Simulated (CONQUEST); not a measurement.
The system is MnS.

```xyz
4
Lattice="3.4980 0.0000 0.0000 0.0000 3.4980 0.0000 0.0000 0.0000 4.9469" Properties=species:S:1:pos:R:3 pbc="T T T"
Mn    0.0000    0.0000    0.0000
Mn    1.7490    1.7490    2.4735
S     0.0000    1.7490    1.2367
S     1.7490    0.0000    3.7102
```

The cell is a database's computed one.

```yaml
Program: CONQUEST 1.3
Task: single point
Functional: PBEsol
Potentials_or_basis: PseudoDojo NC PBEsol, DZP, grid cutoff 150 Ha
k_mesh: 8 × 8 × 6
Occupations: fermi-dirac, width 0.05 eV
Spin: collinear spin, ferromagnetic start
Starting_moments: "[4.0, 4.0, 0.0, 0.0] μB"
```

On this cell: pressure -0.3 GPa; largest force zero by symmetry; net moment 0.60 μB per cell; site moments Mn +0.31, +0.32; S -0.01 μB; band gap on the k mesh none (metal or under the smearing width).

The same run follows on a disturbed copy (atoms moved at random, drawn with an rms of 0.05 Å):

```xyz
4
Lattice="3.4980 0.0000 0.0000 0.0000 3.4980 0.0000 0.0000 0.0000 4.9469" Properties=species:S:1:pos:R:3 pbc="T T T"
Mn    0.0043    0.0126    4.9464
Mn    1.7533    1.7616    2.4729
S     1.7214    3.4893    3.6093
S     3.4704    1.7403    1.1358
```

Q: What changes?

A: The energy (extrapolated to zero smearing) moves by +43.9 meV/atom; pressure 0.7 GPa; largest force 1.599 eV/Å; net moment 0.56 μB per cell; site moments Mn +0.30; S -0.02 μB; band gap on the k mesh none (metal or under the smearing width).

Forces in eV/Å, atoms in the order of the input:
```
Mn  -0.309 -0.425 -1.505
Mn  -0.309 -0.425 -1.505
S    0.309  0.434  1.507
S    0.309  0.434  1.508
```

Caveats: the box holds several primitive cells, so bands are folded and the points are those of the box's own zone; the moment fell far below its start of 4 μB, so a state of higher moment may lie lower in energy; the basis of atomic orbitals isn't converged, which shifts pressures, moduli and gaps; semilocal functionals often make such compounds metallic where correlation or magnetic order opens a gap, which also shifts bond lengths.

Of two timed runs behind this (PBEsol single point), the shorter needed 9.5 min of wall time and the longer 14 min, on one thread of Intel Xeon Platinum 8488C (Sapphire Rapids). Launch command: `OMP_NUM_THREADS=1 Conquest`. The hosts were shared with other jobs.
